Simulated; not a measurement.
# Fe2O3 (Hematite) (R-3c): further runs, part 2 of 2

## (4) Single point, PBE, collinear spin, ferromagnetic start

input.yaml reads:

```yaml
crystal:
  lattice:
    - [2.519, 1.4543453281, 4.5906666667]
    - [-2.519, 1.4543453281, 4.5906666667]
    - [0.0, -2.9086906562, 4.5906666667]
  atoms:
    - { symbol: Fe, position: [0.3553, 0.3553, 0.3553], spin: 3.0 }
    - { symbol: Fe, position: [0.1447, 0.1447, 0.1447], spin: 3.0 }
    - { symbol: Fe, position: [0.6447, 0.6447, 0.6447], spin: 3.0 }
    - { symbol: Fe, position: [0.8553, 0.8553, 0.8553], spin: 3.0 }
    - { symbol: O, position: [0.5559, 0.25, 0.9441] }
    - { symbol: O, position: [0.25, 0.9441, 0.5559] }
    - { symbol: O, position: [0.9441, 0.5559, 0.25] }
    - { symbol: O, position: [0.4441, 0.75, 0.0559] }
    - { symbol: O, position: [0.75, 0.0559, 0.4441] }
    - { symbol: O, position: [0.0559, 0.4441, 0.75] }
hamiltonian:
  xc: pbe
  pseudopotentials: { kind: paw }
magnetization:
  spin_polarized: true
kpoints:
  mp_grid: { grid: [7, 7, 7] }
scf:
  occupations: { method: gaussian, width: 0.014 }
output:
  forces: true
  stress: true
  eigenvalues: true
```

Launch:

```console
$ dft run input.yaml --threads 4 --pin off --max-ram 11264MiB --backend cpu --events-out ev --progress --plain --runs-dir out
```

Wall time 1.8 min (4 threads of Intel Xeon at 2.70GHz, shared host); peak memory 2 GiB.

It converged, with:

```
Free energy            : -21322.5270 eV
Pressure               : -4.3 GPa
Largest force          : 0.898 eV/Å
Band gap on the k mesh : none (metal or under the smearing width)
Net moment             : 14.04 μB per cell
Absolute moment        : 14.05 μB per cell
Site moments           : Fe +2.92; O +0.16 μB
```

Forces on the atoms (eV/Å):
```
Fe   0.000  0.000 -0.898
Fe   0.000  0.000  0.898
Fe   0.000  0.000  0.898
Fe   0.000  0.000 -0.898
O    0.057  0.100  0.000
O    0.057 -0.100  0.000
O   -0.115  0.000  0.000
O   -0.057 -0.100  0.000
O   -0.057  0.100  0.000
O    0.115  0.000  0.000
```

Stress tensor (GPa, compression positive):
```
-4.17  0.00  0.00
 0.00 -4.17  0.00
 0.00  0.00 -4.44
```

Levels at points of the mesh, in eV from the Fermi level:
Spin up:
```tsv
k point	band 55	band 56	band 57	band 58	band 59	band 60
(0.00, 0.00, 0.00)	-0.71	-0.71	0.17	0.17	0.73	0.73
```
Spin down:
| k point | band 41 | band 42 | band 43 | band 44 | band 45 | band 46 |
| --- | --- | --- | --- | --- | --- | --- |
| (0.00, 0.00, 0.00) | -0.26 | -0.26 | -0.20 | 0.06 | 0.06 | 0.09 |

Caveat: the magnetic or orbital state may not be the lowest; the pressure holds a Pulay correction of +0.7 GPa for the finite cutoff; semilocal functionals often make such compounds metallic where correlation or magnetic order opens a gap, which also shifts bond lengths; only a ferromagnetic start was run, and an antiferromagnetic order may lie lower in energy. With open d or f shells a metallic result of PBE can be an artefact of self-interaction; +U or a hybrid may open a gap.

## (5) Relaxation of cell and atoms, PBE, collinear spin, ferromagnetic start

input.yaml, as its differences from that of step 4:

```diff
@@ -24,3 +24,3 @@
 scf:
-  occupations: { method: gaussian, width: 0.014 }
+  occupations: { method: fermi_dirac, width: 0.05 }
 output:
@@ -28,2 +28,5 @@
   stress: true
-  eigenvalues: true
+relax:
+  f_tol: 0.01
+  max_steps: 40
+  cell: { stress_tol: 0.05 }
```

Launch:

```console
$ dft run input.yaml --threads 4 --pin off --max-ram 11264MiB --backend cpu --events-out ev --progress --plain --runs-dir out
```

Run time: 2.3 min. Hardware: 4 threads of Intel Xeon at 2.70GHz, shared host; peak memory 0.86 GiB.

It converged, with:

| Item | Value |
| --- | --- |
| Free energy | -21323.6788 eV |
| Relaxed volume | 8.75 Å³/atom |
| Relaxed cell | a = 5.222 Å, b = 5.222 Å, c = 5.222 Å, α = 54.38°, β = 54.38°, γ = 54.38° |
| Space group after relaxing (to 0.05 Å) | R-3c (No. 167) |
| Energy gained by relaxing | 110.0 meV/atom |
| Ionic steps | 13 |
| Pressure after relaxing | 0.0 GPa |
| Net moment | 4.00 μB per cell |
| Absolute moment | 4.09 μB per cell |
| Site moments | Fe +0.86; O +0.03 μB |

The path:
```
step  energy change (eV)  largest force (eV/Å)  volume (Å³)
   1              0.0000                0.8731       100.91
   2             -0.2058                0.7377        99.91
   3             -0.4827                1.3528        90.64
   4             -0.7636                0.2148        93.51
   5             -1.1037                0.1933        86.60
   6             -1.1292                0.0680        87.33
   7             -1.1317                0.0328        88.06
   8             -1.1355                0.0186        87.59
   9             -1.1346                0.0233        87.82
  10             -1.1354                0.0017        87.73
  11             -1.0998                0.0015        87.73
  12             -1.1015                0.0007        87.52
  13             -1.1005                0.0007        87.52
```

Final structure:
```
Fe O
1.0
     2.38637    1.37777    4.43637
    -2.38637    1.37777    4.43637
     0.00000   -2.75554    4.43637
Fe O
4 6
Cartesian
  0.0000 0.0000 4.5983
  0.0000 0.0000 2.0563
  0.0000 0.0000 8.7108
  0.0000 0.0000 11.2529
  0.7472 -1.4613 7.7637
  -1.6391 0.0835 7.7637
  0.8919 1.3778 7.7637
  -0.7472 1.4613 5.5455
  1.6391 -0.0835 5.5455
  -0.8919 -1.3778 5.5455
```

Caveat: the plane-wave basis is chosen anew once the cell has moved, so the energies of steps on either side of that aren't comparable; the pressure holds a Pulay correction of +0.9 GPa for the finite cutoff; the volume moved by -13 % from the deposited cell, more than functionals usually miss; only a ferromagnetic start was run, and an antiferromagnetic order may lie lower in energy.

## (6) Relaxation of cell and atoms, BLYP, collinear spin, ferromagnetic start

input.yaml, as its differences from that of step 5:

```diff
@@ -17,3 +17,3 @@
 hamiltonian:
-  xc: pbe
+  xc: blyp
   pseudopotentials: { kind: paw }
```

Potentials or basis: built-in PAW.

Launch:

```console
$ dft run input.yaml --threads 4 --pin off --max-ram 11264MiB --backend cpu --events-out ev --progress --plain --runs-dir out
```

Standard output:

```text
Warning: RAYON_NUM_THREADS=4 ignored (pool sized by the plan → 4); use --threads N
Engine: dft, x86_64-unknown-linux-gnu
Pseudopotentials: kind: paw
Pseudopotential: Fe, paw, valence charge 16, recommended cutoff 420 eV (normal), Fe.paw
Pseudopotential: O, paw, valence charge 6, recommended cutoff 420 eV (normal), O.paw
Functional definition: BLYP
  parameter beta = 0.0042
  parameter a = 0.04918
  parameter b = 0.132
  parameter c = 0.2533
  parameter d = 0.349
  exchange = b88_x(beta = beta)
  correlation = lyp_c(a = a, b = b, c = c, d = d)
Crystal: 10 atoms, lattice volume = 100.907 Å³
Basis set: ecut = 420 eV, 1947 PW (Γ), exchange–correlation on 80×80×80 points (8 copies of the dense FFT grid, shifted against one another)
Bands: 68, of which v1, the nominal top of the filled ones, is band 50 counted from 1 (49 counted from 0)
Symmetry: 12 space group operations
Space group: R-3c (ITA 167), of the structure as read, at distance tolerance 4.7e-5 Å
Magnetic group: BNS 167.103 (UNI 1333), of the structure as read, at distance tolerance 4.7e-5 Å
k-points: 44 of 343
Non-local potential: Fe, projectors of the file, l = 0: 3, l = 1: 2, l = 2: 3, l = 3: 1
Non-local potential: O, projectors of the file, l = 0: 2, l = 1: 2, l = 2: 1
PAW form: soft (Blöchl's): semilocal exchange-correlation on the pseudo side does not see the compensation charge
PAW frozen core: Fe, regenerated for the run's functional, and the local potential with it (the file was generated under x = pbe(κ = 0.804, μ = 0.2195149727645171), c = pbe(β = 0.06672455060314922))
PAW frozen core: O, regenerated for the run's functional, and the local potential with it (the file was generated under x = pbe(κ = 0.804, μ = 0.2195149727645171), c = pbe(β = 0.06672455060314922))
PAW one-centre angular grid: Fe, 590 points (default); XC on 64 Gauss nodes
PAW one-centre angular grid: O, 110 points (default); XC on 64 Gauss nodes
Initial density: superposition of atomic densities (chi_scale 0.1, normalization cell, long waves kept (reshape's long-wave potential 0.00 eV rms))
Starting moments: Σ|m| = 12 μB on 4 of 10 sites
Initial wavefunctions: pseudopotential atomic-orbital guess
Functional: x = b88, c = lyp
SCF iter   1: F=—  HF=-21365.065269 eV  |F-HF|=—  |Δ(HF+E_count)|=         —  Δρ=8.23e-2 (↑8.23e-2 ↓4.36e-2)  dr2=1.19e1  dr2_m=7.16e-1  M=12.002 μB ∫|m|=12.025 μB  β_m=0.30  ethr=3.10e-3  ⟨swp⟩=5.5  Hψ=19448  notcnv=0  defer=3
Mixer restart at iter 1: flushing history
preconditioner: auto → Kerker (q_TF=auto, 2.724 Å⁻¹)  [metal: Δε(μ)=0.001 eV  Ē_g=11.202 eV  σ=0.050 eV  W_gap=0.01  n_scr=32 (ndim 8)  ℏωp=30.5 eV  f_vac=0.000  D(μ)=15.12/eV (n_scr^D=234)]
spin=Collinear: Kerker preconditioning applied to the charge; magnetization (m = ρ↑ − ρ↓) channel mixes plain (no charge-response kernel on spin).
SCF iter   2: F=—  HF=-21365.655844 eV  |F-HF|=—  |Δ(HF+E_count)|=   5.91e-1  Δρ=4.06e-2 (↑4.06e-2 ↓2.35e-2)  dr2=2.49e0  dr2_m=3.60e-1  M=12.241 μB ∫|m|=12.258 μB  β_m=0.40  ethr=3.10e-3  ⟨swp⟩=2.9  Hψ=11584  notcnv=0  defer=465
SCF iter   3: F=—  HF=-21365.979814 eV  |F-HF|=—  |Δ(HF+E_count)|=   3.24e-1  Δρ=1.73e-2 (↑1.73e-2 ↓1.61e-2)  dr2=7.36e-1  dr2_m=6.83e-2  M=12.240 μB ∫|m|=12.263 μB  β_m=0.58  ethr=2.49e-3  ⟨swp⟩=2.1  Hψ=8177  notcnv=0  defer=460
SCF iter   4: F=—  HF=-21366.026553 eV  |F-HF|=—  |Δ(HF+E_count)|=   4.67e-2  Δρ=7.17e-3 (↑7.17e-3 ↓5.08e-3)  dr2=1.01e-1  dr2_m=7.69e-3  M=12.188 μB ∫|m|=12.228 μB  β_m=0.79  ethr=7.36e-4  ⟨swp⟩=2.5  Hψ=9306  notcnv=0  defer=460
[... 209 lines left out ...]
E sigma→0 (E₀):  -21367.038899 eV
Entropy (-TS):   -0.072640 eV (-7.264 meV/atom)
Fermi energy:    13.376747 eV
--- Per-component energies (eV) ---
  E_band       = -1092.720797
  E_kinetic    = 2437.893125
  E_local      = -11776.493617  (includes V_loc(G=0)·N_el)
  E_nonlocal   = 1160.809565
  E_hartree    = 4809.784843
  E_xc         = -897.747095
  E_vxc        = -1147.793224  (∫ρ·V_xc dr)
  E_paw        = -6458.728359  (= ΣΔE_a)
  E_vpaw       = -1386.724340  (= ΣTr[D̂ρ^β])
  E_aug_tail   = 0.018284  (compensation charges beyond the density's cutoff)
  E_ewald      = -10642.595649
  E_core_change = 0.056323  (= ΣΔE_core)
  E_smearing   = -0.072640  (= −TS)
  E_closure    = 0.000000  (closes the sum)
  Σ components = -21367.075219   (vs F -21367.075219, Δ=0.00e0)
--- Forces (eV/Å), atoms counted from 1 ---
  atom   1  Fe     0.00000000     0.00000000     0.00056885
  atom   2  Fe    -0.00000000    -0.00000000    -0.00056885
  atom   3  Fe     0.00000000    -0.00000000    -0.00056885
  atom   4  Fe     0.00000000     0.00000000     0.00056885
  atom   5  O      0.00009367     0.00016224    -0.00000000
  atom   6  O      0.00009367    -0.00016224     0.00000000
  atom   7  O     -0.00018734     0.00000000    -0.00000000
  atom   8  O     -0.00009367    -0.00016224     0.00000000
  atom   9  O     -0.00009367     0.00016224    -0.00000000
  atom  10  O      0.00018734     0.00000000     0.00000000
  max |Σ_I F_I| component: 6.94e-18 eV/Å
--- Stress (GPa, compression-positive) ---
       -0.015274      -0.000000      -0.000000
       -0.000000      -0.015274       0.000000
       -0.000000       0.000000       0.003135
  P = ⅓ Tr σ = -0.0091 GPa (-0.091 kbar)
--- Relaxed structure (10 steps of the walk, 9 accepted, 2 SCFs on fresh bases) ---
  F+E_penalty+E_count = -21367.07521901 eV   max|allowed force component| = 5.688e-4 eV/Å   (the final SCF, on the basis selected at the relaxed cell)
  cell:  # Å, volume = 90.7514 Å³
    - [2.420190302885251, 1.3972975228609215, 4.472638921060948]
    - [-2.420190302885251, 1.3972975228609215, 4.472638921060948]
    - [-8.04676956252604e-34, -2.7945950457218425, 4.472638921060948]
  atoms:
    - { symbol: Fe, position: [0.3461247991140423, 0.3461247991140423, 0.34612479911404226] }
    - { symbol: Fe, position: [0.15387520088595769, 0.15387520088595769, 0.15387520088595766] }
    - { symbol: Fe, position: [0.6538752008859577, 0.6538752008859577, 0.6538752008859576] }
    - { symbol: Fe, position: [0.8461247991140424, 0.8461247991140424, 0.8461247991140423] }
    - { symbol: O, position: [0.5621975367219139, 0.2500000000000002, 0.9378024632780864] }
    - { symbol: O, position: [0.2500000000000002, 0.9378024632780865, 0.5621975367219137] }
    - { symbol: O, position: [0.9378024632780865, 0.562197536721914, 0.25] }
    - { symbol: O, position: [0.43780246327808636, 0.75, 0.062197536721913804] }
    - { symbol: O, position: [0.75, 0.062197536721913804, 0.43780246327808625] }
    - { symbol: O, position: [0.062197536721913804, 0.43780246327808625, 0.75] }
```

Wall time 2.2 min (4 threads of Intel Xeon at 2.70GHz, shared host); peak memory 0.87 GiB.

Results:

```yaml
Free_energy: -21367.0752 eV
Relaxed_volume: 9.08 Å³/atom
Relaxed_cell: a = 5.274 Å, b = 5.274 Å, c = 5.274 Å, α = 54.63°, β = 54.63°, γ = 54.63°
Space_group_after_relaxing_to_0.05_Å: R-3c (No. 167)
Energy_gained_by_relaxing: 103.0 meV/atom
Ionic_steps: 11
Pressure_after_relaxing: 0.0 GPa
Net_moment: 4.00 μB per cell
Absolute_moment: 4.08 μB per cell
Site_moments: Fe +0.87; O +0.03 μB
```

Step by step:
```csv
step,energy change (eV),largest force (eV/Å),volume (Å³)
1,0.0000,1.0214,100.91
2,-0.3072,0.7094,99.94
3,-0.8099,0.5605,95.40
4,-0.9611,0.5843,88.57
5,-1.0608,0.1819,90.98
6,-1.0667,0.0303,91.07
7,-1.0678,0.0117,90.90
8,-1.0673,0.0010,91.00
9,-1.0297,0.0020,91.00
10,-1.0319,0.0005,90.75
11,-1.0303,0.0006,90.75
```

Final structure:
```
Fe O
1.0
     2.42019    1.39730    4.47264
    -2.42019    1.39730    4.47264
     0.00000   -2.79460    4.47264
Fe O
4 6
Direct
  0.34612 0.34612 0.34612
  0.15388 0.15388 0.15388
  0.65388 0.65388 0.65388
  0.84612 0.84612 0.84612
  0.56220 0.25000 0.93780
  0.25000 0.93780 0.56220
  0.93780 0.56220 0.25000
  0.43780 0.75000 0.06220
  0.75000 0.06220 0.43780
  0.06220 0.43780 0.75000
```

Caveat: the plane-wave basis is chosen anew once the cell has moved, so the energies of steps on either side of that aren't comparable; the pressure holds a Pulay correction of +1.1 GPa for the finite cutoff; the volume moved by -10 % from the deposited cell, more than functionals usually miss; only a ferromagnetic start was run, and an antiferromagnetic order may lie lower in energy; the PAW data sets come from PBE, with cores solved anew for the run's functional, which leaves a small shift of forces and pressure.

## (7) Overview

```tsv
level	pressure (GPa)	moment (μB)	relaxed volume (Å³/atom)
RPBE+D3(BJ)	0.0	4.00	8.45
revPBE+D3(BJ)	0.0	4.00	8.66
PBE	0.0	4.00	8.75
BLYP	0.0	4.00	9.08
```

Alike in all rows: task relaxation of cell and atoms; potentials or basis built-in PAW; spin collinear, ferromagnetic start; cell relaxed; k mesh 7 × 7 × 7; cutoff (eV) 420; smearing fermi-dirac 0.05 eV.

Caveats: the plane-wave basis is chosen anew once the cell has moved, so the energies of steps on either side of that aren't comparable; only a ferromagnetic start was run, and an antiferromagnetic order may lie lower in energy; the PAW data sets come from PBE, with cores solved anew for the run's functional, which leaves a small shift of forces and pressure (some runs); the volume moved by over 15 % (some runs); the volume moved by -16 % from the deposited cell, more than functionals usually miss (some runs); the volume moved by -14 % from the deposited cell, more than functionals usually miss (some runs); the volume moved by -13 % from the deposited cell, more than functionals usually miss (some runs).

Total energies depend on the potentials used, so only differences within one code and one set of settings carry meaning.
